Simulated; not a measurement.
**LiIn**

```xyz
4
Lattice="0.0000 3.3930 3.3930 3.3930 0.0000 3.3930 3.3930 3.3930 0.0000" Properties=species:S:1:pos:R:3 pbc="T T T"
Li    0.0000    0.0000    0.0000
Li    1.6965    1.6965    1.6965
In    3.3930    3.3930    3.3930
In    5.0895    5.0895    5.0895
```

Atom numbers follow the list: Li1, Li2, In3, In4.

The cell is COD entry 1539527, as deposited and not checked against the literature; nothing was relaxed. It is an old determination, and later ones may differ.

Spin–orbit coupling is left out, though it moves levels of the heavy atoms by tenths of an eV or more.

Levels of theory: DFT, PBEsol, all-electron LAPW, scalar-relativistic; DFT, PBEsol, PAW with the program's default frozen-core files, scalar-relativistic.

For LAPW: a Γ-centred 9×9×9 k mesh, Fermi–Dirac smearing of 0.03 eV, basis error target 1 meV/atom, no spin polarisation. PAW takes a cutoff of 420 eV at this cell (files made with PBE, cores remade for this functional). The runs share mesh, smearing and spin set-up. Values come from LAPW unless marked.

```json
{"Pressure at this cell": "-0.12 GPa", "Volume per atom": "19.53 Å³"}
```

(1) Löwdin charges (with 0.11 e of the cell spilling out of the atomic basis, so their sizes and signs hang on that basis): what does the calculation give?

(2) Predict this quantity. Band gap.

(3) Give the computed value. Bader charges (from the PAW run).

(4) Give the computed value. Density of states at the Fermi level (0.2 eV bin).

Results:

(1) Li1 0.72, In3 -0.67 e.

(2) none: bands cross the Fermi level, a metal.

(3) Li1 +0.84, In3 -0.84 e.

(4) 0.49 states/eV per cell.

Timing: of two timed runs behind this (inputs of 4 atoms), the shorter took 38 s of wall time and the longer 47 s, on one thread of Arm Neoverse V1. Launch command: `dft run input.yaml --threads 1 --pin off --max-ram 4096MiB --backend cpu --events-out ev --progress --plain --runs-dir out`. The hosts were shared, and the program was a development build.
